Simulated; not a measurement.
YCu:

```
Y Cu
1.0
     3.45812    0.00000    0.00000
     0.00000    3.45812    0.00000
     0.00000    0.00000    3.45812
Y Cu
1 1
Direct
  0.00000 0.00000 0.00000
  0.50000 0.50000 0.50000
```

The cell comes from a database or a generator and needn't be the stable form of this composition.

* Program: an electronic-structure code
* Task: relaxation of cell and atoms
* Functional: PBEsol
* Potentials or basis: built-in PAW
* Cutoff: 420 eV (not typed: the program's choice for these potentials)
* k mesh: 6 × 6 × 6
* Occupations: fermi-dirac, width 0.05 eV
* Spin: spin-orbit coupling, no magnetisation

At the start: volume 20.68 Å³/atom.

Problem. Where does the relaxation end?

Solution. It ends after 5 steps and the volume is 20.14 Å³/atom (-2.6 %); space group Pm-3m (No. 221, to 0.05 Å).

The path:
```tsv
step	energy change (eV)	largest force (eV/Å)	volume (Å³)
1	0.0000	0.0000	41.35
2	-0.0041	0.0000	39.59
3	-0.0069	0.0000	40.31
4	-0.0069	0.0000	40.28
5	-0.0068	0.0000	40.28
```

Final structure:
```cif
data_structure
_symmetry_space_group_name_H-M 'P 1'
_symmetry_Int_Tables_number 1
_cell_length_a 3.4279
_cell_length_b 3.4279
_cell_length_c 3.4279
_cell_angle_alpha 90.000
_cell_angle_beta 90.000
_cell_angle_gamma 90.000
_cell_volume 40.28
loop_
_atom_site_label
_atom_site_type_symbol
_atom_site_fract_x
_atom_site_fract_y
_atom_site_fract_z
_atom_site_occupancy
Y1 Y 0.00000 0.00000 0.00000 1
Cu1 Cu 0.50000 0.50000 0.50000 1
```

Caveat: the plane-wave basis is chosen anew once the cell has moved, so the energies of steps on either side of that aren't comparable; the PAW data sets come from PBE, with cores solved anew for the run's functional, which leaves a small shift of forces and pressure.

Run time: the PBEsol cell relaxation with spin-orbit coupling behind this (2 atoms in its input) took 16 s (wall time) on 2 threads of Arm Neoverse V2, with a peak memory of 0.48 GiB. Launch command: `dft run input.yaml --threads 2 --pin off --max-ram 5632MiB --backend cpu --events-out ev --progress --plain --runs-dir out`. The host was shared with other jobs. The program was a development build.
